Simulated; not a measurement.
Rb₃TaS₄ — electric field gradients

The cell is a Materials Project structure (computed, not necessarily an observed phase), atoms as given.

Space group Pnma (No. 62); a = 9.6476, b = 11.1278, c = 9.7401 Å.

```csv
site,Wyckoff,site symmetry,x,y,z
Rb1,8d,1,0.0535,0.4575,0.2888
Rb2,4c,.m.,0.8589,0.2500,0.9202
Ta,4c,.m.,0.2825,0.2500,0.0138
S17,4c,.m.,0.3026,0.2500,0.2466
S21,4c,.m.,0.9990,0.2500,0.5803
S25,8d,1,0.8327,0.9190,0.0509
```

One atom of each set is listed.

All values are calculated (DFT, PBE, plane waves and PAW, scalar-relativistic, 420 eV cutoff, Γ-centred 3×3×3 k-points, Fermi–Dirac smearing 0.02 eV), not measured.

C_Q = eQV_zz/h, which is 24.18 MHz for Q = 1 b and V_zz = 10²¹ V/m²; η = (V_xx − V_yy)/V_zz.

⁸⁷Rb: I = 3/2, Q = 133.5 mb; ¹⁸¹Ta: I = 7/2, Q = 3170 mb; 33S: I = 3/2, Q = -69.40 mb. Nuclear quadrupole moments: year-2017 set (Pyykkö).

Task: Which values are expected at the nuclei?

Result: 

```tsv
site	atoms	first shell	V_zz (10²¹ V/m²)	η	C_Q (MHz)
Rb1	8	7 S at 3.36–3.70 Å; also 1 Rb at 3.93 Å	2.99	0.54	9.64
Rb2	4	7 S at 3.29–3.91 Å; also 2 Rb at 3.93 Å, 2 S at 4.46 Å	3.61	0.66	11.7
Ta	4	4 S at 2.27–2.28 Å	-3.25	0.81	-249
S17	4	1 Ta at 2.28 Å; also 1 Rb at 3.29 Å	-0.44	0.56	0.733
S21	4	1 Ta at 2.28 Å	-0.91	0.53	1.53
S25	8	1 Ta at 2.27 Å	-0.94	0.07	1.58
```

At S21 V_zz points along its bond to Ta (within 9°).

Without spin–orbit coupling the gradients at and beside Ta can be off by some per cent, at some sites by more. With these PAW files V_zz is typically within 2 to 3 % of all-electron values, but misses above 10 % occur on Ta.

Hardware: 1 thread of Arm Neoverse V1 (aarch64; 8 cores open to the job, memory cap 3.0 GiB, no GPU), a shared host with a load of 0.4 a core. Wall time 2.9 min, CPU time 2.9 min, peak memory 1.9 GiB.
